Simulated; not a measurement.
Runs of the program on H. Symmetry: I4/mmm, No. 139, tetragonal system. The conventional cell has a = 3.383 Å, b = 3.383 Å, c = 4.117 Å, α = 90.00°, β = 90.00°, γ = 90.00°. H (site symmetry 4mm) is surrounded by 1 H at 0.74 Å.

```tsv
task	level	cell	k mesh	cutoff (eV)	smearing	gap on the mesh (eV)	pressure (GPa)	largest force (eV/Å)
single point	LDA	as given	11 × 11 × 11	703	gaussian 0.02 eV	8.42	0.9	(b)
relaxation of cell and atoms	PBEsol	relaxed from: atoms moved at random, drawn with an rms of 0.15 Å	10 × 10 × 11	-	gaussian 0.1 eV	8.81	0.0	-
density of states	r2SCAN+D3(BJ)	as given	11 × 11 × 11	717	tetrahedron	9.77	0.1	-
single point	PBE	as given	11 × 11 × 11	717	gaussian 0.1 eV	(a)	0.8	(c)
```

Alike in all rows: potentials or basis all-electron LAPW, scalar-relativistic; no spin polarisation; basis error allowed 0.001 eV/atom.

**Question.** Estimate the missing entries.

**Answer.** (a) 9.05; (b) 0.96; (c) 0.27.

Caveats: an odd mesh through Γ misses points on the zone boundary, where band edges often lie; the program warned that the printed levels may be off, so bands, gaps and densities of states are rough (some runs); with tetrahedron occupations forces and stress needn't match the slope of the energy (some runs); the dispersion damping was fitted for another functional or another form of the correction (some runs).

Time and hardware: 4 timed runs behind this (inputs of 2 atoms) took 6.9 s to 3.9 min of wall time each, on one thread of Intel Xeon at 2.7 GHz. For example: LDA single point, 6.9 s; PBE single point, 7 s; PBEsol cell relaxation, 3.9 min. The times give a sense of scale, and aren't a controlled comparison. The hosts were shared, and the program was a development build.
